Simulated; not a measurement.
The system is AsP.

```
As P
1.0
     1.84263    1.06384    3.32627
    -1.84263    1.06384    3.32627
     0.00000   -2.12769    3.32627
As P
1 1
Direct
  0.77252 0.77252 0.77252
  0.22748 0.22748 0.22748
```

The cell comes from a database or a generator and needn't be the stable form of this composition.

| Item | Value |
| --- | --- |
| Program | unnamed code |
| Task | relaxation of cell and atoms |
| Functional | r2SCAN |
| Potentials or basis | built-in PAW |
| Cutoff | 500 eV (not typed: the program's choice for these potentials) |
| k mesh | 9 × 9 × 9 |
| Occupations | fermi-dirac, width 0.05 eV |
| Spin | no spin polarisation |

At the start: volume 19.56 Å³/atom.

**Question.** How do energy, volume and symmetry change on relaxing?

**Answer.** It ends after 8 steps and the volume is 19.83 Å³/atom (+1.3 %); space group R3m (No. 160, to 0.05 Å).

The path:
```
step  energy change (eV)  largest force (eV/Å)  volume (Å³)
   1              0.0000                0.2633        39.12
   2             -0.0111                0.1301        38.58
   3             -0.0130                0.0896        38.98
   4             -0.0138                0.0225        39.13
   5             -0.0141                0.0057        39.40
   6             -0.0142                0.0010        39.56
   7             -0.0142                0.0007        39.65
   8             -0.0143                0.0007        39.65
```

Final structure:
```yaml
crystal:
  lattice:
    - [1.81327, 1.04689, 3.48121]
    - [-1.81327, 1.04689, 3.48121]
    - [0.00000, -2.09378, 3.48121]
  atoms:
    - { symbol: As, position: [0.77570, 0.77570, 0.77570] }
    - { symbol: P, position: [0.22430, 0.22430, 0.22430] }
```

Caveat: the plane-wave basis is chosen anew once the cell has moved, so the energies of steps on either side of that aren't comparable; the PAW data sets come from PBE, with cores solved anew for the run's functional, which leaves a small shift of forces and pressure.

The r2SCAN cell relaxation behind this (2 atoms in its input) needed 98 s of wall time on 2 threads of AMD EPYC 7R43 (Zen 3), with a peak memory of 0.56 GiB. The command was `dft run input.yaml --threads 2 --pin off --max-ram 5632MiB --backend cpu --events-out ev --progress --plain --runs-dir out`. The host was shared, and the program was a development build.
